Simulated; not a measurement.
# PIr2: the relaxed cell by functional

The starting cell is an entry of the Crystallography Open Database (1963):

```
P Ir
1.0
     0.00000    2.76750    2.76750
     2.76750    0.00000    2.76750
     2.76750    2.76750    0.00000
P Ir
1 2
Cartesian
  0.0000 0.0000 0.0000
  1.3838 1.3838 1.3838
  4.1513 4.1513 4.1513
```

Atoms and cell were relaxed at zero pressure with plane-wave PAW DFT (one set of PAW datasets, made under PBE, for all functionals; 420 eV, r2SCAN 500 eV; 10×10×10 Γ-centred mesh, fermi-dirac occupations of width 0.100 eV; no spin polarisation, no spin-orbit coupling, no dispersion correction), keeping the symmetry (Fm-3m, No. 225).

**Question.** Which functional gives the smallest cell, and how wide is the spread?

**Answer.** The relaxed conventional cells:

```tsv
functional	a (Å)	volume (Å³/atom)	formation energy (eV/atom)
LDA	5.506	13.91	-0.442
PBEsol	5.533	14.11	-0.437
PBE	5.586	14.53	-0.398
r2SCAN	5.549	14.24	-0.470
the entry	5.535	14.13	–
```

LDA gives the smallest volume and PBE the largest, 4.5 % more, the usual order, since LDA overbinds and PBE's gradient terms loosen the lattice. Against the entry's volume: LDA -1.6 %, PBEsol -0.1 %, PBE +2.8 %, r2SCAN +0.8 %. No verdict is drawn from this: the entry is old or was flagged in a check, so the entry may be off as well as the functionals. The formation energies span 0.07 eV an atom, lowest under r2SCAN.

Caveats: each relaxation keeps the start's symmetry, so a distorted cell may lie lower; computed cells are at 0 K with fixed nuclei, while the entry holds thermal expansion, often some tenths of a per cent in volume and more in soft crystals; no spin-orbit coupling, which moves formation energies of heavy elements; formation energies are at zero smearing against the elements' usual phases under the same functional, gases as free molecules, uncorrected.

Run times: 5 timed runs behind this (inputs of 3 atoms) took 4 to 13 s of wall time each (median 5.2 s), on 2 threads of Intel Xeon Platinum 8488C (Sapphire Rapids). Launch command: `dft run input.yaml --threads 2 --pin off --max-ram 5632MiB --backend cpu --events-out ev --progress --plain --runs-dir out`. The hosts were shared, and the program was a development build.
